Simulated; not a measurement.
## KFeF3

```
CELL_PARAMETERS angstrom
4.11980 0.00000 0.00000
0.00000 4.11980 0.00000
0.00000 0.00000 4.11980
ATOMIC_POSITIONS crystal
K 0.50000 0.50000 0.50000
Fe 0.00000 0.00000 0.00000
F 0.50000 0.00000 0.00000
F 0.00000 0.50000 0.00000
F 0.00000 0.00000 0.50000
```

Atoms are numbered in the order listed.

The cell is COD entry 2106894, as deposited and not checked against the literature; nothing was relaxed.

Semilocal functionals without U often leave such compounds metallic or with too small a gap, and the real magnetic order may differ.

Other magnetic orders may lie lower; this is the state that the run reached.

Methods: DFT, PBE, all-electron LAPW, scalar-relativistic; DFT, PBE, PAW with the program's default frozen-core files, scalar-relativistic; DFT, PBE, all-electron PAW with datasets made for the crystal, scalar-relativistic.

For LAPW: a Γ-centred 8×8×8 k mesh, Fermi–Dirac smearing of 0.05 eV, basis error target 1 meV/atom, spin-polarised from start moments Fe2 3 μB. PAW takes a cutoff of 420 eV at this cell. The crystal-made all-electron datasets (AE datasets) take a cutoff of 400 eV at this cell. The runs share mesh, smearing and spin set-up. Values come from LAPW unless marked.

- Contact hyperfine fields (crystal-made datasets): K1 -0.2, Fe2 -25.1, F3 8.1 T, core polarisation included, positive along the moment of the spin-up electrons
- Volume per atom: 94.4 bohr³

(1) Density of states at the Fermi level (0.2 eV bin): what does the calculation give?

(2) Moments in the spheres: what does the calculation give?

(3) Give the computed value. Band gap.

(4) Löwdin charges (with 0.17 e of the cell spilling out of the atomic basis, so their sizes and signs hang on that basis): what does the calculation give?

(5) Predict this quantity. Bader charges (from the PAW run).

(6) Predict this quantity. Pressure at this cell.

(7) Moment of the cell: what does the calculation give?

## Answers

(1) 4.00 states/eV per cell.

(2) K1 0.00, Fe2 3.61, F3 0.09 μB.

(3) none: bands cross the Fermi level, a metal.

(4) K1 0.81, Fe2 1.35, F3 -0.67 e.

(5) K1 +0.89, Fe2 +1.50, F3 -0.80 e.

(6) 2.52 GPa.

(7) 4.00 μB.

Time and hardware: 3 timed runs behind this (inputs of 5 atoms) needed 69 s to 6.5 min of wall time each, on 2 threads (processor not recorded). The program was a development build.
